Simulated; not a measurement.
Runs of the program on ZrSiO4 (Zircon). Symmetry: I4_1/amd, No. 141, tetragonal system. Conventional cell: a = 6.607 Å, b = 6.607 Å, c = 5.982 Å, α = 90.00°, β = 90.00°, γ = 90.00°. Zr (site symmetry -4m2) is surrounded by 8 O at 2.13 to 2.27 Å. Around Si (site symmetry -4m2) lie 4 O at 1.62 Å. O (site symmetry m) is surrounded by 1 Si at 1.62 Å.

```csv
task,level,potentials or basis,spin,U,cell,k mesh,cutoff (eV),smearing,double counting,hubbard projectors,points for each segment of the path,other keys,gap on the mesh (eV),pressure (GPa),largest force (eV/Å)
electron localisation function,revPBE+D3(BJ),built-in PAW,"SOC, no magnetisation",-,volume scaled by 0.92,6 × 6 × 6,420,cold 0.15 eV,-,-,-,-,(b),(a),1.24
single point,BLYP+D3(BJ)+U,PseudoDojo standard (PBE files),off,Zr d U = 1.0 eV,"atoms moved at random, drawn with an rms of 0.05 Å",5 × 5 × 5,1143,fermi-dirac 0.05 eV,fll,ortho-atomic (the default),-,"hamiltonian.hubbard = {"sites": [{"species": "Zr", "l": "d", "u_eff": ",4.80,6.0,3.64
atomic charges,PBEsol+U,built-in PAW polarizable,off,Zr d U = 3 eV,as given,6 × 6 × 6,420,fermi-dirac 0.025 eV,amf,ortho-atomic (the default),-,-,4.79,0.9,0.40
band structure,SVWN5+D3(BJ)-ATM,built-in PAW,off,-,as given,6 × 6 × 6,420,fermi-dirac 0.005 eV,-,-,10,scf.occupations.method = fermi_dirac; scf.occupations.width = 0.005; …,4.64,-7.8,0.24
```

Q: Estimate the missing entries.

A: (a) 27.4; (b) 5.20.

Caveats: the PAW data sets come from PBE, with cores solved anew for the run's functional, which leaves a small shift of forces and pressure (some runs); the potentials were made for another functional, which shifts forces and pressure (some runs); odd divisions of the mesh miss points on the zone boundary, where band edges often lie, so the gap on the mesh can be too wide (some runs); the dispersion damping was fitted for another functional or another form of the correction (some runs).

A k mesh can miss the band edges, and rows without SOC leave out spin-orbit coupling on Zr.

Cost: 4 timed runs behind this (inputs of 12 atoms) took 12 to 57 s of wall time each, on 4 threads of Arm Neoverse V1. Among them: BLYP+D3(BJ)+U single point, 57 s. Launch command: `dft run input.yaml --threads 4 --pin off --max-ram 10240MiB --backend cpu --events-out ev --progress --plain --runs-dir out`. The hosts were shared, and the program was a development build.
